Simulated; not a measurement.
**A run on SnAu that went wrong**

The input below was meant for crystalline SnAu, with r2SCAN, plane waves and PAW.

```yaml
crystal:
  lattice:
    - [4.3139984447, 0.0, 0.0]
    - [-2.1569992223, 3.736032245, 0.0]
    - [0.0, 0.0, 5.512]
  atoms:
    - { symbol: Sn, position: [0.0, 0.0, 0.5] }
    - { symbol: Sn, position: [0.6666666667, 0.3333333333, 0.75] }
    - { symbol: Au, position: [0.0, 0.0, 0.0] }
    - { symbol: Au, position: [0.3333333333, 0.6666666667, 0.25] }
basis:
  ecutwfc: 500
kpoints:
  mp_grid: { grid: [12, 12, 8] }
hamiltonian:
  xc: r2scan
scf:
  occupations: { method: gaussian, width: 0.1 }
  max_iter: 98
output:
  forces: true
  stress: true
  eigenvalues: true
```

Command:

```bash
dft run input.yaml --threads 1 --pin off --max-ram 2560MiB --backend cpu --events-out ev --progress --plain --runs-dir out
```

The program printed (HF is the Harris–Foulkes energy, dr2 the density residual in eV):

```text
Pseudopotential: Sn, paw, valence charge 14, recommended cutoff 500 eV (meta_gga)
Pseudopotential: Au, paw, valence charge 19, recommended cutoff 500 eV (meta_gga)
Crystal: 4 atoms, lattice volume = 88.838 Å³
Basis set: ecut = 500 eV, 2247 PW (Γ), exchange–correlation on 128×128×180 points (64 copies of the dense FFT grid, shifted against one another)
Bands: 40, of which v1, the nominal top of the filled ones, is band 33 counted from 1 (32 counted from 0)
Symmetry: 6 space group operations
Space group: P3m1 (ITA 156), of the structure as read, at distance tolerance 4.5e-5 Å
k-points: 131 of 1152 (time reversal used)
PAW frozen core: Sn, regenerated for the run's functional (the file was generated under x = pbe(κ = 0.804, μ = 0.2195), c = pbe(β = 0.0667))
PAW frozen core: Au, regenerated for the run's functional (the file was generated under x = pbe(κ = 0.804, μ = 0.2195), c = pbe(β = 0.0667))
Initial density: superposition of atomic densities, corrected by the library's trained network
SCF iter   1: HF=-38403.779480 eV  Δρ=9.85e-3  dr2=1.03e-1  dr2_τ=2.04e-2
SCF iter   2: HF=-38403.807404 eV  Δρ=8.95e-3  dr2=7.10e-2  dr2_τ=1.25e-2
SCF iter   3: HF=-38403.788147 eV  Δρ=8.50e-4  dr2=8.21e-4  dr2_τ=6.30e-5
SCF iter   4: HF=-38403.788170 eV  Δρ=2.94e-4  dr2=1.26e-4  dr2_τ=9.28e-6
SCF iter   5: HF=-38403.788161 eV  Δρ=8.54e-5  dr2=4.89e-6  dr2_τ=5.16e-7
SCF iter   6: HF=-38403.788155 eV  Δρ=1.84e-5  dr2=2.36e-7  dr2_τ=1.69e-8
SCF iter   7: F=-38403.788155 eV  HF=-38403.788155 eV  Δρ=4.42e-6  dr2=1.43e-8  dr2_τ=1.97e-9
SCF 1 converged in 7 iterations: F = -38403.788155 eV  dr2 = 1.43e-8
SCF converged after 7 iterations
Free energy (F): -38403.788155 eV
E sigma→0 (E₀):  -38403.784755 eV
Entropy (-TS):   -0.006799 eV (-1.700 meV/atom)
Fermi energy:    14.447665 eV
--- Forces (eV/Å), atoms counted from 1 ---
  atom   1  Sn    -0.00000000     0.00000000    -1.39212200
  atom   2  Sn     0.00000000    -0.00000000     1.26288675
  atom   3  Au     0.00000000    -0.00000000     0.12848171
  atom   4  Au     0.00000000     0.00000000     0.00096779
--- Stress (GPa, compression-positive) ---
        5.934341       0.000000       0.000000
        0.000000       5.934341       0.000000
        0.000000       0.000000       7.071479
  P = ⅓ Tr σ = 6.3134 GPa (63.134 kbar)
```

**Question.** Which fault does the input hold?
A. Plain mixing at a large step in a long cell
B. A Hubbard U on a shell that the atom lacks
C. Two atoms' positions swapped
D. Starting moments far too small
E. A total moment locked at a wrong value

**Answer.** C. Two unlike atoms sit on each other's sites. The cure is the atoms on their own sites.

Mended input, as a difference (which also takes the iteration limit of the reference run):

```diff
 crystal:
   atoms:
-    - { symbol: Sn, position: [0.0, 0.0, 0.5] }
+    - { symbol: Sn, position: [0.3333333333, 0.6666666667, 0.25] }
-    - { symbol: Au, position: [0.3333333333, 0.6666666667, 0.25] }
+    - { symbol: Au, position: [0.0, 0.0, 0.5] }
 scf:
-  max_iter: 98
```

Result of the mended run: no gap, a pressure of 3.44 GPa. The faulty run's energy lay 249 meV per atom higher.

The mended run took 43 s on 1 thread of Intel(R) Xeon(R) Platinum 8259CL CPU @ 2.50GHz (Skylake/Cascade Lake), with other jobs on the host, peak memory 0.79 GiB.